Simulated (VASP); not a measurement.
The system is NbB2.

```xyz
3
Lattice="3.0860 0.0000 0.0000 -1.5430 2.6726 0.0000 0.0000 0.0000 3.3060" Properties=species:S:1:pos:R:3 pbc="T T T"
Nb    0.0000    0.0000    0.0000
B     1.5430    0.8909    1.6530
B     0.0000    1.7817    1.6530
```

| Item | Value |
| --- | --- |
| Program | VASP 6.6.1 |
| Task | relaxation of cell and atoms |
| Functional | LDA |
| Potentials or basis | VASP PAW LDA potentials, release 64 (Nb_sv, B) |
| Cutoff | 600 eV |
| k mesh | 8 × 8 × 8 |
| Occupations | fermi-dirac, width 0.05 eV |
| Spin | no spin polarisation |

At the start: pressure -5.1 GPa; volume 9.09 Å³/atom.

How do energy, volume and symmetry change on relaxing?

Over 6 steps the energy falls by 2.6 meV/atom and the volume is 8.94 Å³/atom (-1.6 %); space group P6/mmm (No. 191, to 0.05 Å).

The path:
| step | energy change (eV) | largest force (eV/Å) | pressure (GPa) | volume (Å³) |
| --- | --- | --- | --- | --- |
| 1 | 0.0000 | 0.0000 | -5.12 | 27.27 |
| 2 | 0.0102 | 0.0000 | 8.57 | 26.14 |
| 3 | -0.0075 | 0.0000 | 0.02 | 26.82 |
| 4 | -0.0075 | 0.0000 | 0.12 | 26.81 |
| 5 | -0.0077 | 0.0000 | 0.12 | 26.81 |
| 6 | -0.0079 | 0.0000 | 0.09 | 26.82 |

Final structure:
```
Nb B
1.0
     3.06075    0.00000    0.00000
    -1.53038    2.65069    0.00000
     0.00000    0.00000    3.30566
Nb B
1 2
Direct
  0.00000 0.00000 0.00000
  0.66667 0.33333 0.50000
  0.33333 0.66667 0.50000
```

Timing: the LDA cell relaxation behind this (3 atoms in its input) took 5.5 min of wall time on one MPI rank of Intel Xeon Platinum 8375C (Ice Lake). Launch command: `mpirun -np 1 vasp_std > vasp.out`. The host was shared, so the time is rough.
